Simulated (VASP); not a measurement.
Runs of VASP 6.6.1 on InAs. The structure is hexagonal, space group P6_3mc (No. 186). The conventional cell has a = 4.311 Å, b = 4.311 Å, c = 7.089 Å, α = 90.00°, β = 90.00°, γ = 120.00°. Around In (site symmetry 3m) lie 4 As at 2.64 to 2.65 Å. Around As (site symmetry 3m) lie 4 In at 2.64 to 2.65 Å. Measurements of this composition are mostly on another form, of space group No. 216.

| level | gap on the mesh (eV) | pressure (GPa) | relaxed volume (Å³/atom) |
| --- | --- | --- | --- |
| vdW-DF2 | none | 0.0 | 32.45 |
| optPBE-vdW | none | 0.0 | 30.05 |
| optB88-vdW | none | 0.0 | (b) |
| vdW-DF-cx | none | 0.0 | (a) |
| vdW-DF | none | 0.0 | 31.18 |

Alike in all rows: task relaxation of cell and atoms; potentials or basis VASP PAW PBE potentials, release 64 (In_d, As); no spin polarisation; cell relaxed; k mesh 7 × 7 × 4; cutoff (eV) 600; smearing fermi-dirac 0.05 eV.

Question: Estimate the missing entries.

Answer: (a) 28.57; (b) 29.50.

Caveats: the PAW data sets were made with another functional, which shifts forces and pressure a little; this crystal is a semiconductor, whose small gap the functional closes, so the metal is an error of the method.

A k mesh can miss the band edges, and the runs leave out spin-orbit coupling on As, In.

A gap of «none» marks a metal or a gap under the smearing width.

Runs at the PBE level aren't shown here.

Wall-clock times with 4 atoms in the input: vdW-DF-cx cell relaxation, 5.7 min; vdW-DF cell relaxation, 6.1 min; vdW-DF2 cell relaxation, 10 min; optPBE-vdW cell relaxation, 11 min; optB88-vdW cell relaxation, 18 min. They ran on one MPI rank of Intel Xeon Platinum 8488C (Sapphire Rapids). The times give a sense of scale, and aren't a controlled comparison. The hosts were shared with other jobs, which can slow a run.
